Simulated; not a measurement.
**NaGdS$_{2}$: computed DOS**

```cif
data_structure
_symmetry_space_group_name_H-M 'R-3m:H'
_symmetry_Int_Tables_number 166
_cell_length_a 4.0135
_cell_length_b 4.0135
_cell_length_c 19.9189
_cell_angle_alpha 90.000
_cell_angle_beta 90.000
_cell_angle_gamma 120.000
_cell_volume 277.87
loop_
_atom_site_label
_atom_site_type_symbol
_atom_site_symmetry_multiplicity
_atom_site_Wyckoff_symbol
_atom_site_fract_x
_atom_site_fract_y
_atom_site_fract_z
_atom_site_occupancy
Na1 Na 3 a 0.00000 0.00000 0.00000 1
Gd1 Gd 3 b 0.66667 0.33333 0.83333 1
S1 S 6 c 0.33333 0.66667 0.91139 1
```

The runs use the primitive cell with vectors (2.007, 1.159, 6.640), (-2.007, 1.159, 6.640), (0.000, -2.317, 6.640) Å, to which the k mesh refers.

The structure is an experimental refinement, used without relaxation.

Where the f shell is localised, expect the real compound to differ from this run without U.

Other magnetic orders may lie lower; this is the state that the run reached.

Spin–orbit coupling is left out, though it moves levels of the heavy atoms by tenths of an eV or more.

All numbers below come from an electronic-structure code, DFT, PBE, all-electron LAPW, scalar-relativistic.

Numerical set-up: a Γ-centred 10×10×10 k mesh, Fermi–Dirac smearing of 0.03 eV, basis error target 1 meV/atom, spin-polarised from start moments Gd2 7 μB, ending with a cell moment of 7.00 μB.

States per eV and cell, averaged over 0.6 eV, from -4.0 to 4.8 eV, with energies (bin centres) from the valence-band top; empty bins are left out. The partial columns, the largest 3 alone, are projections on Löwdin-orthogonalised atomic shells (those that the program's projection atoms carry: the occupied ones and, for some elements, an empty d or f shell; other empty shells have no column), summed over atoms of an element and both spins. Weights on diffuse s and p shells depend on that basis and aren't pure angular character.

```
E (eV)  spin-up  spin-down  Gd 4f  S 3p  Gd 5d
  -3.8     0.03       0.00   0.03  0.00   0.00
  -3.2    12.11       0.36  11.35  0.78   0.17
  -2.6     1.92       1.70   0.11  2.53   0.50
  -2.0     2.01       2.09   0.05  3.16   0.64
  -1.4     2.66       3.12   0.09  4.60   0.91
  -0.8     2.24       2.60   0.19  4.29   0.21
  -0.2     0.69       0.13   0.03  0.75   0.03
   1.6     0.00       8.35   8.15  0.03   0.09
   2.2     0.26       3.32   3.11  0.17   0.25
   2.8     0.90       0.32   0.02  0.15   0.94
   3.4     0.96       0.82   0.04  0.19   1.38
   4.0     1.05       0.93   0.03  0.21   1.49
   4.6     1.44       1.08   0.02  0.22   1.70
```

Task: Which of the resolved shells contributes most in the top eV of the valence band?

Result: S 3p, with 90 % of all states there; Gd 4f follows with 4 %.

Task: Where is the centre of the filled Gd 4f states between -13 eV and the top of the filled states?

Result: -3.34 eV from the valence-band top.

The run behind this (4 atoms in its input) took 3.2 min of wall time on one thread (processor not recorded). The program was a development build.
